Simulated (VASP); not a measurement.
**HfBe2 under changes of volume**

One of the cells (13.333 Å³/atom); the others are scaled copies at fixed shape and fractional positions:

```
Hf Be
1.0
     3.80453    0.00000    0.00000
    -1.90227    3.29482    0.00000
     0.00000    0.00000    3.19095
Hf Be
1 2
Direct
  0.00000 0.00000 0.00000
  0.66667 0.33333 0.50000
  0.33333 0.66667 0.50000
```

The cell comes from a database or a generator and needn't be the stable form of this composition.

| Property | Result |
| --- | --- |
| Program | VASP 6.6.1 |
| Functional | r2SCAN |
| Potentials or basis | VASP PAW PBE potentials, release 64 (Hf_pv, Be) |
| Cutoff | 520 eV |
| k mesh | 8 × 8 × 8 |
| Occupations | fermi-dirac, width 0.05 eV |
| Spin | no spin polarisation |

```csv
volume (Å³/atom),energy over the lowest point (meV/atom),pressure (GPa)
12.287,18.07,8.8
12.549,6.43,5.5
12.810,0.00,2.4
13.333,0.95,-2.8
13.595,?,?
13.856,17.64,-7.2
```

**Question.** What does the run at 13.595 Å³/atom give?

**Answer.** Energy over the lowest point 7.51 meV/atom; pressure -5.1 GPa.

Worked out: A Birch-Murnaghan fit of order 3 (a polynomial in V^(-2/3)) to the other rows has its minimum at 13.04 Å³/atom with B0 = V·E''(V) = 133 GPa and B' = 3.7 at fixed shape and positions, which overstates the stiffness. It gives 7.52 meV/atom at 13.595 Å³/atom, against the run's 7.51, and -dE/dV = -5.2 GPa, against -5.1.

Energies are extrapolated to zero smearing.

Caveats: the PAW data sets were made with another functional, which shifts forces and pressure a little.

Time and hardware: 6 timed runs behind this (r2SCAN equation of state; inputs of 3 atoms) took 1.9 to 3.9 min of wall time each (median 2.5 min), on one MPI rank of AMD EPYC 7R43 (Zen 3). Launch command: `mpirun -np 1 vasp_std > vasp.out`. The hosts were shared with other jobs, which can slow a run.
